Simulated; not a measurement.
# AlN: energy above lowest point and pressure against volume scale

Free energy against uniform scaling of the volume at fixed shape and fractions; periodic cell, basis, potentials, k mesh and filling as listed. The results are calculated, by an electronic-structure code.

The cell before it is scaled or strained (space group P6_3/mmc, No. 194):
```
CELL_PARAMETERS angstrom
3.31210 0.00000 0.00000
-1.65610 2.86840 0.00000
0.00000 0.00000 4.18760
ATOMIC_POSITIONS crystal
Al 0.33333 0.66667 0.75000
Al 0.66667 0.33333 0.25000
N 0.33333 0.66667 0.25000
N 0.66667 0.33333 0.75000
```

Settings of every row: functional r2SCAN; dispersion none; potentials PAW; wave cutoff 600 eV; density cutoff 2400 eV; k mesh 12x12x6; k shift 0x0x0; occupations fixed; smearing width 0 eV; spin none; SCF threshold exponent -9.

Limits: stress loosely converged; the cell comes from a prototype or a list of computed structures and needn't be the stable phase.

| row | volume scale | V (Å³/atom) | energy above lowest point (meV/atom) | pressure (GPa) |
| --- | --- | --- | --- | --- |
| 1 | 0.9 | 8.951 | ? | ? |
| 2 | 0.925 | 9.2 | 21.1 | 13.73 |
| 3 | 0.95 | 9.449 | 5.4 | 6.67 |
| 4 | 0.975 | 9.697 | 0 | 0.43 |
| 5 | 1 | 9.946 | 3.7 | -5.07 |
| 6 | 1.025 | 10.195 | 15.4 | -9.93 |
| 7 | 1.05 | 10.443 | 34.2 | -14.23 |
| 8 | 1.075 | 10.692 | 59.3 | -18.01 |
| 9 | 1.1 | 10.941 | 89.9 | -21.35 |

Question: what energy above lowest point and pressure should row 1 give?

Worked fit of energy above lowest point. Take u = (V_r/V)^(2/3) − 1 with V_r = 10.07 Å³ an atom, which is twice the finite (Eulerian) strain; such expansions in the strain, on which the Birch-Murnaghan equation of state is built, carry the rest volume and the bulk modulus. The shown rows have u = 0.06209, 0.04335, 0.02548, 0.00829, -0.00819, -0.02396, -0.03917, -0.0538. Least squares give energy above lowest point = 8.59 − 713.5 × u + 14788 × u² − 831 × u³ meV/atom; a parabola predicts inner rows, each left out in turn, worse (root mean square 0.048 against 0.025 meV/atom). All shown rows lie on it to the printed digit. Its lowest point lies at u = 0.0242, or V = 9.716 Å³ an atom, and the curvature there gives the bulk modulus at fixed shape and fractions, B = (4/9)(1 + u)² E″(u)/V = 226 GPa. Letting shape and atoms relax would as a rule lower it, by much in layered, chain or molecular crystals. The withheld row has u = 0.0817, so the fit gives 8.59 − 713.5 × (0.0817) + 14788 × (0.0817)² − 831 × (0.0817)³ = 48.6 meV/atom.

The calculation gave 48.5 meV/atom. The fit lies 0.1 meV/atom (0.11 % of the column's range) above it, one unit of the last digit. This row lies beyond the range of the fit.

Worked fit of pressure. Take u = (V_r/V)^(2/3) − 1 with V_r = 10.07 Å³ an atom, which is twice the finite (Eulerian) strain; such expansions in the strain, on which the Birch-Murnaghan equation of state is built, carry the rest volume and the bulk modulus. The shown rows have u = 0.06209, 0.04335, 0.02548, 0.00829, -0.00819, -0.02396, -0.03917, -0.0538. Least squares give pressure = −7.572 + 295.22 × u + 747.5 × u² + 381 × u³ GPa; a parabola predicts inner rows, each left out in turn, worse (root mean square 0.022 against 0.013 GPa). The rows lie off it by 0.00, 0.01, -0.01, 0.00, 0.01, -0.01, 0.00, 0.00. The pressure vanishes at u = 0.0242, or V = 9.716 Å³ an atom, and there the bulk modulus at fixed shape and fractions is B = −V dP/dV = (2/3)(1 + u) dP/du = 227 GPa. Letting shape and atoms relax would as a rule lower it, by much in layered, chain or molecular crystals. The withheld row has u = 0.0817, so the fit gives −7.572 + 295.22 × (0.0817) + 747.5 × (0.0817)² + 381 × (0.0817)³ = 21.74 GPa.

The calculation gave 21.73 GPa. The fit lies 0.01 GPa (0.023 % of the column's range) above it, one unit of the last digit. This row lies beyond the range of the fit.

Run times: 9 timed runs behind this (inputs of 4 atoms) needed 7 to 7.8 s of wall time each (median 7.4 s), on one thread of Arm Neoverse V1. The hosts were shared, so the times are rough. The program was a development build.
